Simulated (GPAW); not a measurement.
# Ag (Fm-3m) in GPAW: settings compared

Aim: see how the results for Ag move with the level of theory and the settings. Levels: TPSS+D3, LDA. Tasks: equation of state, band structure.

Everything below comes from runs of GPAW 26.7.0. Logs are shortened: lines on timing, memory, paths and dates and some standing lists are left out, and cuts for length are marked. The log counts tension as positive stress, the text compression.

## Step 1: Starting point

The structure is cubic, space group Fm-3m (No. 225). Conventional cell: a = 4.085 Å, b = 4.085 Å, c = 4.085 Å, α = 90.00°, β = 90.00°, γ = 90.00°. Ag (site symmetry m-3m) is surrounded by 12 Ag at 2.89 Å.

## Step 2: Equation of state, TPSS+D3

The input, run.py:

```python
from ase.calculators.mixing import SumCalculator
from ase.eos import EquationOfState
from ase.io import Trajectory, read
from ase.units import GPa
from dftd3.ase import DFTD3
from gpaw import GPAW, PW

atoms = read('Ag.xyz')

traj = Trajectory('eos.traj', 'w')
volumes, energies = [], []
for x in [0.94, 0.96, 0.98, 1.0, 1.02, 1.04, 1.06]:
    a = atoms.copy()
    a.set_cell(atoms.cell * x**(1 / 3), scale_atoms=True)
    calc = GPAW(mode=PW(600),
                xc='MGGA_X_TPSS+MGGA_C_TPSS',
                kpts={'size': (11, 11, 11), 'gamma': True},
                occupations={'name': 'fermi-dirac', 'width': 0.05},
                nbands=18,
                convergence={'density': 1e-05, 'energy': 1e-05},
                eigensolver='davidson',
                maxiter=150,
                txt=f'eos-{x:.2f}.txt')
    a.calc = SumCalculator([calc, DFTD3(method='tpss', damping='d3zero')])
    energies.append(a.get_potential_energy())
    volumes.append(a.get_volume())
    p = -a.get_stress()[:3].mean() / GPa
    calc.write(f'eos-{x:.2f}.gpw')
    traj.write(a)
    print(f'{x:.2f} {volumes[-1]:10.4f} A^3 {energies[-1]:14.6f} eV {p:9.3f} GPa', flush=True)

v0, e0, B = EquationOfState(volumes, energies, eos='birchmurnaghan').fit()
print(f'V0 = {v0:.4f} A^3, E0 = {e0:.6f} eV, B0 = {B / GPa:.2f} GPa')
```

The input, Ag.xyz:

```xyz
1
Lattice="0.0000000000 2.0427500000 2.0427500000 2.0427500000 0.0000000000 2.0427500000 2.0427500000 2.0427500000 0.0000000000" Properties=species:S:1:pos:R:3 pbc="T T T"
Ag     0.0000000000      0.0000000000      0.0000000000
```

Potentials or basis: GPAW PAW data sets (gpaw-data 1.2.1), pw.

The run is started by

```sh
OMP_NUM_THREADS=1 python run.py
```

Output:

```text
__  _  _
 | _ |_)|_||  |
 |__||  | ||/\| - 26.7.0

Input parameters:
  mode=PW(ecut=600.0),
  convergence={'density': 1e-05, 'energy': 1e-05},
  eigensolver=Davidson(niter=2),
  kpts=MonkhorstPack(size=(11, 11, 11), gamma=True),
  maxiter=150,
  nbands=18,
  occupations=Occupations(name='fermi-dirac', width=0.05),
  xc=XC(name='MGGA_X_TPSS+MGGA_C_TPSS')

Diagonalizing LCAO Hamiltonian
Converting LCAO to pw mode

       Ag

Atoms  # Å, Bohr magnetons
|   | symbol |        x |        y |        z |    initial magnetic moments |
|---|--------|----------|----------|----------|-----------------------------|
| 0 |     Ag | 0.000000 | 0.000000 | 0.000000 | ( 0.0000,  0.0000,  0.0000) |

Unit cell  # Å
| periodic |        x |        y |        z |  lengths |    angles |
|----------|----------|----------|----------|----------|-----------|
|      yes | 0.000000 | 2.015142 | 2.015142 | 2.849841 | 60.000000 |
|      yes | 2.015142 | 0.000000 | 2.015142 | 2.849841 | 60.000000 |
|      yes | 2.015142 | 2.015142 | 0.000000 | 2.849841 | 60.000000 |

Number of symmetries: 48
[... 51 lines left out ...]

BZ-sampling:
  Number of BZ points: 1331
  Number of IBZ points: 56

  Monkhorst-Pack size: [11, 11, 11]
  Monkhorst-Pack shift: [0, 0, 0]

K-points  # in reciprocal-cell coordinates
|     |                                coordinates |     weight |
|-----|--------------------------------------------|------------|
|   0 | (  0.00000000,   0.00000000,   0.00000000) | 0.00075131 |
|   1 | (  0.09090909,   0.09090909,   0.00000000) | 0.00450789 |
|   2 | (  0.09090909,   0.09090909,   0.09090909) | 0.00601052 |
|   3 | (  0.18181818,   0.09090909,   0.09090909) | 0.00901578 |
|   4 | (  0.18181818,   0.18181818,   0.00000000) | 0.00450789 |
|   5 | (  0.18181818,   0.18181818,   0.09090909) | 0.01803156 |
|   6 | (  0.18181818,   0.18181818,   0.18181818) | 0.00601052 |
|   7 | (  0.27272727,   0.18181818,   0.09090909) | 0.01803156 |
|   8 | (  0.27272727,   0.18181818,   0.18181818) | 0.01803156 |
|   9 | (  0.27272727,   0.27272727,   0.00000000) | 0.00450789 |
| ... |                                            |            |
|  55 | (  0.45454545,   0.45454545,   0.45454545) | 0.00601052 |

Plane wave coefficients: 560
Cutoff: 600.0 eV

Spin-components: 1 (collinear spins)
Bands:           18
Projectors:      6
Spin-degeneracy: 2
Datatype:        complex128

Parallelization:
  kpt:    1
  domain: 1
  band:   1

Density:
  Valence electrons: 17.0
  Components: 1
  Grid points: [18 18 18]
  Charge: 0.0  # |e|

Potential:
  Grid points: [18 18 18]

species:
  Ag:
    name:    Silver
    Z:       47.0
    valence: 17
    core:    30
    charge:  0.0  # [|e|]
    compensation charges:
      type: gauss
      rc: 0.40  # [Å]
      lmax: 2
    cutoffs:
      filter: 2.35  # [Å]
      core: 2.19  # [Å]
    projectors
    | kind |    occ | energy [eV] | rcut [Å] |
    |------|--------|-------------|----------|
    |   5s |  1.000 |      -4.401 |    1.286 |
    |   4p |  6.000 |     -58.577 |    1.328 |
    |   5p |  0.000 |      -0.738 |    1.328 |
    |   4d | 10.000 |      -7.446 |    1.180 |
    |    s |        |      22.811 |    1.286 |
    |    d |        |      19.766 |    1.180 |

    Using partial waves for Ag as LCAO basis

Reference energy: -144597.826354  # eV

eigensolver:
  Davidson
  Converge bands: occupied
  niter=2

density mixing:
  MSR1-Mixer
  Pratt-step length: 0.05
  Maximum mixing coefficient: 0.75
  Old densities: 10
  SVD Regularization: 0.005
  Good broyden scale: 1.0
  Trust region scale: 1.0
  Backstep threshold: 4.0
  History deletion threshold: 6.0
  Fourier metric: weight=20.0, sigma=0.015

occupation numbers:
  Fermi-Dirac:
    width: 0.0500  # eV

poisson solver:
  ecut: 4800.0  # eV

xc functional:
  name: MGGA_X_TPSS+MGGA_C_TPSS with 2 nearest neighbor stencil

convergence criteria:
- Maximum integral of absolute [dens]ity change: 1e-05 electrons / valence electron
- Maximum [total energy] change in last 3 cyles: 1e-05 eV / valence electron
- Maximum integral of absolute [eigenst]ate change: 4e-08 eV^2 / valence electron
maximum number of iterations: 150

SCF iterations
|iter     | |      energy | eigst |  dens |
|---------|-|-------------|-------|-------|
|iter:   1| |  189.562375 | +3.46 |       |
|iter:   2| |   -9.389350 | +0.44 | -0.95 |
|iter:   3| |   -9.723565 | -1.94 | -1.20 |
|iter:   4| |   -9.425065 | -3.51 | -1.21 |
|iter:   5| |   -9.248580 | -3.22 | -1.38 |
|iter:   6| |   -9.387915 | -3.23 | -1.85 |
|iter:   7| |   -9.450539 | -4.35 | -1.56 |
|iter:   8| |   -9.441747 | -5.31 | -1.48 |
|iter:   9| |   -9.317077 | -3.82 | -1.49 |
|iter:  10| |   -9.325569 | -3.84 | -1.70 |
|iter:  11| |   -9.255965 | -3.83 | -1.68 |
|iter:  12| |   -9.239393 | -3.60 | -2.03 |
|iter:  13| |   -9.239619 | -4.56 | -2.60 |
|iter:  14| |   -9.240081 | -4.58 | -3.13 |
|iter:  15| |   -9.240134 | -5.17 | -3.67 |
|iter:  16| |   -9.240137c| -6.54 | -4.30 |
|iter:  17| |   -9.240137c| -7.27 | -4.50 |
|iter:  18| |   -9.240137c| -8.89c| -5.74c|

Converged in 18 steps
Energy contributions relative to reference atoms: (reference = -144597.826354)

Energy contributions:
  Kinetic:          -1.691703
  Coulomb:           0.542882
  Zero:              0.255249
  External:          0.000000
  Xc:               -8.345762
  Entropy:          -0.001607
  Spinorbit:         0.000000
  ----------------------------
  Free energy:      -9.240940
  Extrapolated:     -9.240137

dipole moment: (-12.609224, -12.609224, -12.609224)  # |e|*Ang

Fermi level: 8.978
Eigenvalues  # (at kpt = [0.000, 0.000, 0.000])
| band index |      eig [eV] | occ [0-2] |
|------------|---------------|-----------|
|          0 |       -47.210 |     2.000 |
|          1 |       -47.210 |     2.000 |
|          2 |       -47.210 |     2.000 |
|          3 |         0.664 |     2.000 |
|          4 |         3.817 |     2.000 |
|          5 |         3.817 |     2.000 |
[... 10 lines left out ...]
|         16 |        34.757 |     0.000 |
|         17 |        40.561 |     0.000 |

No gap
No difference between direct/indirect transitions

Stress tensor  # eV/Ang^3
|         x |         y |         z |
|-----------|-----------|-----------|
| -0.028241 | -0.000000 |  0.000000 |
| -0.000000 | -0.028241 |  0.000000 |
|  0.000000 |  0.000000 | -0.028241 |

# Writing to eos-0.96.gpw (mode='')
```

It took 9.3 min on 1 thread of Intel Xeon Platinum 8259CL at 2.50GHz (Skylake/Cascade Lake), shared host; peak memory 0.68 GiB.

Results:

| Item | Value |
| --- | --- |
| Equilibrium volume | 15.78 Å³/atom (rough: see the caveat) |
| Bulk modulus | 129 GPa (rough) |

Energy against volume, from the lowest point:
| volume (Å³/atom) | energy (meV/atom) |
| --- | --- |
| 16.025 | 0.00 |
| 16.366 | 6.78 |
| 16.707 | 17.93 |
| 17.048 | 33.24 |
| 17.389 | 52.05 |
| 17.730 | 73.80 |
| 18.071 | 97.98 |

Caveat: the minimum lies near or beyond the end of the volumes run; the PAW data sets were made with another functional, which shifts forces and pressure a little.

## Step 3: Band structure, LDA, spin-orbit coupling, no magnetisation

The input, run.py:

```python
import numpy as np
from ase.dft.bandgap import bandgap
from ase.io import read, write
from ase.units import GPa
from gpaw import GPAW, PW
from gpaw.spinorbit import soc_eigenstates

atoms = read('Ag.xyz')

calc = GPAW(mode=PW(600),
            xc='LDA',
            kpts={'size': (11, 11, 11), 'gamma': True},
            occupations={'name': 'fermi-dirac', 'width': 0.05},
            nbands=18,
            convergence={'density': 1e-05, 'energy': 1e-05},
            maxiter=150,
            txt='gpaw.txt')
atoms.calc = calc
energy = atoms.get_potential_energy()
forces = atoms.get_forces()
stress = atoms.get_stress()
calc.write('gs.gpw')
write('result.traj', atoms)
print(f'Energy: {energy:.6f} eV')
print('Forces (eV/A):')
print(forces.round(4))
print('Stress (GPa):', (stress / GPa).round(3))
print('Fermi level:', round(calc.get_fermi_level(), 4), 'eV')
print(f'Gap: {bandgap(calc)[0]:.4f} eV, direct: {bandgap(calc, direct=True)[0]:.4f} eV')

path = atoms.cell.bandpath('GXWKGLUWLK,UX', npoints=80, eps=1e-4)
bs_calc = calc.fixed_density(kpts=path, symmetry='off', nbands=26,
                             convergence={'bands': 'CBM+6.0', 'eigenstates': 1e-6}, txt='bands.txt')
bs = bs_calc.band_structure()
bs.write('bs.json')
print(f'Gap on the path: {bandgap(bs_calc)[0]:.4f} eV')

soc = soc_eigenstates(bs_calc, theta=54.7, phi=45)
np.savetxt('soc_bands.dat', soc.eigenvalues(), fmt='%.4f')
mesh = soc_eigenstates('gs.gpw', theta=54.7, phi=45)
np.savetxt('soc_mesh.dat', mesh.eigenvalues(), fmt='%.4f')
print('Fermi level with spin-orbit coupling:', round(mesh.fermi_level, 4), 'eV')
```

Ag.xyz is that of step 2.

Potentials or basis: the program's PAW data sets (release 1.2.1) made for this functional, pw.

The run is started by

```sh
OMP_NUM_THREADS=1 python run.py
```

Wall time 29 s (1 thread of Intel Xeon Platinum 8259CL at 2.50GHz (Skylake/Cascade Lake), shared host); peak memory 0.24 GiB.

Results (log left out):

```
Free energy             : -3.9202 eV
Pressure                : -7.6 GPa
Band gap along the path : none (metal or under the smearing width)
```

Levels at the corners of the path, in eV from the Fermi level:
| point | band 13 | band 14 | band 15 | band 16 | band 17 | band 18 | band 19 | band 20 |
| --- | --- | --- | --- | --- | --- | --- | --- | --- |
| Γ | -4.75 | -4.75 | -3.84 | -3.84 | -3.84 | -3.84 | 16.03 | 16.03 |
| X | -3.01 | -3.01 | -2.66 | -2.66 | 1.29 | 1.29 | 6.49 | 6.49 |
| W | -3.86 | -3.86 | -2.86 | -2.86 | 5.54 | 5.54 | 5.87 | 5.87 |
| K | -3.68 | -3.68 | -3.12 | -3.12 | 4.03 | 4.03 | 4.98 | 4.98 |
| Γ | -4.75 | -4.75 | -3.84 | -3.84 | -3.84 | -3.84 | 16.03 | 16.03 |
| L | -3.19 | -3.19 | -2.96 | -2.96 | -0.67 | -0.67 | 3.36 | 3.36 |
| U | -3.68 | -3.68 | -3.12 | -3.12 | 4.03 | 4.03 | 4.98 | 4.98 |
| W | -3.86 | -3.86 | -2.86 | -2.86 | 5.54 | 5.54 | 5.87 | 5.87 |
| L | -3.19 | -3.19 | -2.96 | -2.96 | -0.67 | -0.67 | 3.36 | 3.36 |
| K | -3.68 | -3.68 | -3.12 | -3.12 | 4.03 | 4.03 | 4.98 | 4.98 |
| U | -3.68 | -3.68 | -3.12 | -3.12 | 4.03 | 4.03 | 4.98 | 4.98 |
| X | -3.01 | -3.01 | -2.66 | -2.66 | 1.29 | 1.29 | 6.49 | 6.49 |

Caveat: spin-orbit coupling was added after a scalar SCF, so levels and gaps hold it while energy, forces, pressure and moments don't; this program's spin-orbit splittings come out too wide for heavy elements.
